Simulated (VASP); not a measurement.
# HfPt in VASP: convergence with PREC

HfPt:

```xyz
2
Lattice="3.2300 0.0000 0.0000 0.0000 3.2300 0.0000 0.0000 0.0000 3.2300" Properties=species:S:1:pos:R:3 pbc="T T T"
Pt    1.6137    1.6035    1.6042
Hf   -0.0122   -0.0240   -0.0132
```

The cell isn't the ideal one: atoms moved at random, drawn with an rms of 0.02 Å.

| Quantity | Value |
| --- | --- |
| Program | VASP 6.6.1 |
| Task | single point |
| Functional | PBEsol |
| Potentials or basis | VASP PAW PBE potentials, release 64 (Pt, Hf_pv) |
| Cutoff | 520 eV |
| k mesh | 6 × 6 × 6 |
| Occupations | methfessel-paxton, width 0.1 eV |
| Spin | no spin polarisation |

These are the settings of the first run; the series varies PREC, with any setting tied to it.

Hardware: 1 thread of Intel(R) Xeon(R) Platinum 8488C (Sapphire Rapids), on a shared host.

```
    PREC  energy less the tightest run, at zero smearing (meV/atom)  pressure (GPa)  largest force (eV/Å)  SCF cycles  CPU time (s)  peak memory (GiB)
     Low                                                      -0.48           10.73                 0.106          13            15               0.15
  Medium                                                      -0.36           10.69                 0.107          13            15               0.15
  Single                                                       0.00           10.69                 0.105          13            18               0.16
  Normal                                                       0.00           10.68                 0.104          13            15               0.16
    High                                                      -0.03           10.68                 0.105          13            18               0.16
Accurate                                                       0.00           10.68                 0.104          13            18               0.18
```

Against the tightest run, the energy stays within 1 meV/atom from Low on; the pressure stays within 0.1 GPa from Low on; the largest force stays within 0.005 eV/Å from Low on. The tightest run that finished is the yardstick and may itself not be fully converged.

Caveat, for the tightest run too: the PAW data sets were made with another functional, which shifts forces and pressure a little. The run has no spin-orbit coupling, so splittings on Hf, Pt are missing.
